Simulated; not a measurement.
**One structure type (P6/mmm), one member withheld**

All numbers below come from DFT, PBE, all-electron LAPW, scalar-relativistic.

All cells have space group P6/mmm and are held fixed (conventional cell and sites). Prototypes and MP cells are computed structures that needn't be known or stable phases of these compounds. Gaps are the smallest over the k mesh and a high-symmetry path; Bader charges come from PAW runs of the same cells. Open d or f shells run without spin or U come out metallic where the real compound may not be. Semilocal functionals give too small gaps and can close them; gaps under 0.4 eV may also close off the mesh. Rows with a moment start ferromagnetic; other orders may lie lower, and can open a gap.

No spin–orbit coupling, which matters for the heavy atoms here.

Semilocal functionals without a Hubbard term describe localised f shells poorly; where the shell is localised, the real material differs.

ScB2: a = 3.15 Å, b = 3.15 Å, c = 3.52 Å, α = 90.00°, β = 90.00°, γ = 120.00°; Sc 1a (0.000 0.000 0.000), B 2d (0.333 0.667 0.500); 13×13×10 mesh, smearing 0.08 eV, COD 1510831, reported
NbB2: a = 3.11 Å, b = 3.11 Å, c = 3.27 Å, α = 90.00°, β = 90.00°, γ = 120.00°; Nb 1a (0.000 0.000 0.000), B 2d (0.333 0.667 0.500); 13×13×11 mesh, smearing 0.03 eV, COD 1510778, reported
GdB2: a = 3.31 Å, b = 3.31 Å, c = 3.94 Å, α = 90.00°, β = 90.00°, γ = 120.00°; Gd 1a (0.000 0.000 0.000), B 2d (0.333 0.667 0.500); 13×13×9 mesh, smearing 0.08 eV, COD 1510702, reported
YB2: a = 3.30 Å, b = 3.30 Å, c = 3.85 Å, α = 90.00°, β = 90.00°, γ = 120.00°; Y 1a (0.000 0.000 0.000), B 2d (0.333 0.667 0.500); 11×11×9 mesh, smearing 0.03 eV, COD 1510853, reported

```json
{"compound": "NbB2", "P (GPa)": "4.6", "gap (eV)": "none", "cell moment (μB)": "unpolarised run", "Bader charges (e)": "Nb +1.34, B -0.67"}
{"compound": "GdB2", "P (GPa)": "-1.2", "gap (eV)": "none", "cell moment (μB)": "7.2", "Bader charges (e)": "Gd +1.38, B -0.69"}
{"compound": "YB2", "P (GPa)": "-0.3", "gap (eV)": "none", "cell moment (μB)": "unpolarised run", "Bader charges (e)": "Y +1.56, B -0.78"}
```

Question: Predict the row of ScB2 (no spin polarisation).

Answer: P (GPa): -0.8, gap (eV): none, Bader charges (e): Sc +1.53, B -0.76.

Run times: 8 timed runs behind this (inputs of 3 atoms) needed 18 to 83 s of wall time each (median 34 s), on one thread (processor not recorded). The program was a development build.
